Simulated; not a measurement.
# TaSe2: relaxation and properties, part 4 of 4

Aim: for TaSe2, relax cell and atoms, compute bands, density of states and charges and compare with the cell as listed.

DFT PBE+D3(BJ), scalar-relativistic, plane waves, PAW.

### Step 8. Atoms relaxed in the listed cell

Contents of input.yaml:

```yaml
crystal:
  lattice:
    - [3.5098476785, 0.0, 0.0]
    - [-1.7549238393, 3.039617253, 0.0]
    - [0.0, 0.0, 6.59959885]
  atoms:
    - { symbol: Ta, position: [0.0, 0.0, 0.0] }
    - { symbol: Se, position: [0.66666667, 0.33333333, 0.75339273] }
    - { symbol: Se, position: [0.33333333, 0.66666667, 0.24660727] }
basis:
  ecutwfc: 420
kpoints:
  mp_grid: { grid: [15, 15, 6] }
hamiltonian:
  xc: pbe
  dispersion: d3bj
scf:
  occupations: { method: gaussian, width: 0.1 }
output:
  forces: true
  stress: true
  eigenvalues: true
  write_density: true
  write_potential: true
  elf: true
  volumetric_format: npy
relax:
  adjacent_minimum: "off"
  f_tol: 0.01
  max_steps: 40
```

Launch:

```sh
$ dft run input.yaml --threads 1 --pin off --max-ram 2560MiB --backend cpu --events-out ev --progress --plain --runs-dir out
```

Output:

```text
[... 62 lines left out ...]
SCF 4 converged in 3 iterations: F = -20874.044111 eV  dr2 = 1.00e-8
relax step   4: F+E_penalty+E_count = -20874.04411099 eV  Δ(F+E_penalty+E_count) = -8.182e-6 eV  max|allowed force component| = 5.213e-4 eV/Å  Δτ_max = 0.0007 Å  (3 SCF iters, accepted)
SCF converged after 3 iterations
Free energy (F): -20874.044111 eV
Harris-Foulkes:  -20874.044111 eV  (|F-HF|=1.42e-9)
Internal energy: -20874.035723 eV  (E = F + TS)
E sigma→0 (E₀):  -20874.039917 eV
Entropy (-TS):   -0.008388 eV (-2.796 meV/atom)
Fermi energy:    10.756657 eV
--- Per-component energies (eV) ---
  E_band       = -918.911926
  E_kinetic    = 601.896572
  E_local      = -5933.081871  (includes V_loc(G=0)·N_el)
  E_nonlocal   = -1177.418445
  E_hartree    = 2832.523334
  E_xc         = -426.930154
  E_vxc        = -400.468132  (∫ρ·V_xc dr)
  E_paw        = -12218.978344  (= ΣΔE_a)
  E_vpaw       = 325.116126  (= ΣTr[D̂ρ^β])
  E_aug_tail   = -0.001002  (compensation charges beyond the density's cutoff)
  E_ewald      = -4550.806527
  E_disp       = -1.239287  (pairwise vdW)
  E_smearing   = -0.008388  (= −TS)
  E_closure    = -0.000000  (closes the sum)
  Σ components = -20874.044111   (vs F -20874.044111, Δ=0.00e0)
--- Forces (eV/Å), atoms counted from 1 ---
  atom   1  Ta     0.00000000     0.00000000     0.00000000
  atom   2  Se    -0.00000000    -0.00000000    -0.00052130
  atom   3  Se     0.00000000     0.00000000     0.00052130
  max |Σ_I F_I| component: 2.31e-18 eV/Å
--- Stress (GPa, compression-positive) ---
       -3.400975       0.000000       0.000000
       -0.000000      -3.400975       0.000000
       -0.000000       0.000000      -2.521927
  P = ⅓ Tr σ = -3.1080 GPa (-31.080 kbar)
--- Band table (eV; the first three rows and the last of 146) ---
  k-point 0: bands = ["-58.0969", "-37.0650", "-37.0650", "-37.0647", "-37.0647", "-37.0561", "-37.0561", "-37.0558", "-37.0558", "-37.0511", "-37.0507", "-24.5521", "-24.5521", "-24.5143", "-3.8824", "-2.5632", "4.3777", "7.6054", "7.6054", "9.4155", "10.6173", "10.6173", "10.6288", "10.9182", "10.9182", "14.5078", "14.5078"]
  k-point 1: bands = ["-58.0969", "-37.0650", "-37.0650", "-37.0646", "-37.0646", "-37.0561", "-37.0561", "-37.0558", "-37.0558", "-37.0511", "-37.0507", "-24.5521", "-24.5521", "-24.5143", "-3.8449", "-2.6272", "4.5502", "7.6107", "7.6107", "8.8361", "10.5916", "10.5916", "10.9157", "10.9157", "10.9642", "14.5655", "14.5655"]
  k-point 2: bands = ["-58.0969", "-37.0651", "-37.0651", "-37.0646", "-37.0646", "-37.0561", "-37.0561", "-37.0558", "-37.0558", "-37.0510", "-37.0508", "-24.5521", "-24.5521", "-24.5144", "-3.7576", "-2.7661", "4.9711", "7.6214", "7.6214", "7.9473", "10.5414", "10.5414", "10.9105", "10.9105", "11.2876", "14.6828", "14.6828"]
  k-point 145: bands = ["-58.0899", "-37.0648", "-37.0640", "-37.0640", "-37.0636", "-37.0561", "-37.0561", "-37.0558", "-37.0558", "-37.0498", "-37.0498", "-24.6709", "-24.6709", "-24.4734", "-2.0913", "-2.0913", "5.6996", "5.8770", "5.8770", "7.2411", "7.5010", "7.5010", "11.9405", "11.9405", "12.0439", "15.1655", "15.1655"]
--- Relaxed structure (4 steps of the walk, 3 accepted, 0 SCFs on fresh bases) ---
  F+E_penalty+E_count = -20874.04411099 eV   max|allowed force component| = 5.213e-4 eV/Å
  atoms:
    - { symbol: Ta, position: [1.571386983545524e-35, 7.04010400745307e-36, -3.504704887685322e-19] }
    - { symbol: Se, position: [0.6666666666666666, 0.3333333333333334, 0.7501145391630966] }
    - { symbol: Se, position: [0.33333333333333337, 0.6666666666666667, 0.2498854608369033] }
```

It took 77 s on 1 thread of Arm Neoverse V1, shared host; peak memory 0.5 GiB.

Density in a lattice plane of the grid's cell (edges 3.51 and 6.60 Å, at 0.000 of the third edge), which holds Ta.

Ten even steps from '0' (0.01 e/Å³) to '9' (4.27 e/Å³):
```
996200000269
652100000125
110000000001
000000100000
000001110000
000000000000
000000000000
000000000000
000000000000
000000000000
000000000000
000000000000
000000000000
000000000000
000001110000
000000100000
110000000001
652100000125
996200000269
798200000289
```
Columns run along the first of these edges and rows up along the second, over one cell in 12 and 20 even steps from the bottom left corner. Atoms in the plane (fractional): Ta at (0.00, 1.00).

ELF in the same plane.

Values, 12 rows by 6 columns:
```
0.69 0.57 0.23 0.49 0.23 0.57
0.18 0.21 0.61 0.68 0.61 0.21
0.15 0.34 0.68 0.72 0.68 0.34
0.07 0.19 0.63 0.73 0.63 0.19
0.01 0.05 0.28 0.44 0.28 0.05
0.00 0.01 0.03 0.04 0.03 0.01
0.01 0.05 0.28 0.44 0.28 0.05
0.07 0.19 0.63 0.73 0.63 0.19
0.15 0.34 0.68 0.72 0.68 0.34
0.18 0.21 0.61 0.68 0.61 0.21
0.69 0.57 0.23 0.49 0.23 0.57
0.00 0.74 0.12 0.31 0.12 0.74
```
Columns run along the first of these edges and rows up along the second, over one cell in 6 and 12 even steps from the bottom left corner. Atoms in the plane (fractional): Ta at (0.00, 1.00).

Both are smooth fields of the valence electrons: close to the nuclei they are not physical.

The highest ELF values outside the cores: 0.88 beside Se, off the lines to its neighbours, 1.0 Å from Se.

### Step 9. Results

The summary covers parts 1 to 4. Changes of volume or cell count from the first structure of part 1.

| quantity | value |
| --- | --- |
| relaxed cell | a = 3.440 Å, b = 3.440 Å, c = 6.146 Å, α = 90.00°, β = 90.00°, γ = 120.00° |
| space group (0.01 Å) | P-3m1 (No. 164) |
| volume | 21.00 Å³/atom |
| gap | none (metal) |
| states at the Fermi level | 1.48 per eV per cell |
| Bader charges | Ta +1.56, Se -0.78 e |
| listed cell | 29.4 meV/atom above the relaxed cell, -1.7 GPa, gap none (metal) |
| listed cell, atoms relaxed | 27.2 meV/atom above the relaxed cell, -3.1 GPa, gap none (metal) |
| step 6, run with xc_grid 3, occupations.method methfessel_paxton, chi_scale 0.3 (against step 5) | 0.0 meV/atom |

What this shows: Relaxation lowered the volume by 10.5 %. The shape changed too: the edges of the input's cell moved by -2.0, -2.0, -6.9 %. A measured lattice constant a of TaSe2 is 3.4746 Å (300 K; powder; “New Superconductivity in Layered 1T-TaS2-xSex Single Crystals Fabricated by Chemical Vapor Transport”, 2013, arxiv:1303.6715); the calculated 3.440 Å misses it by -1.0 %. A measured lattice constant c of TaSe2 is 6.2778 Å (300 K; powder; “New Superconductivity in Layered 1T-TaS2-xSex Single Crystals Fabricated by Chemical Vapor Transport”, 2013, arxiv:1303.6715); the calculated 6.146 Å misses it by -2.1 %. That is the cell relaxed with PBE+D3(BJ), without thermal expansion or zero-point motion. Bands cross the Fermi level: a metal at this level of theory. Of the projected weight within 0.25 eV of the Fermi level, the largest part is Ta 5d (68 %) and Se 4p (30 %). Bader charges reach 1.6 e, so charge transfer in this metal is strong. Held at the listed cell, the crystal is under -3.1 GPa and lies 27.2 meV/atom higher. Spin-orbit coupling is left out, which matters for the bands of Ta. Spin polarisation is off in the runs that give these values; a magnetic solution could lie lower.
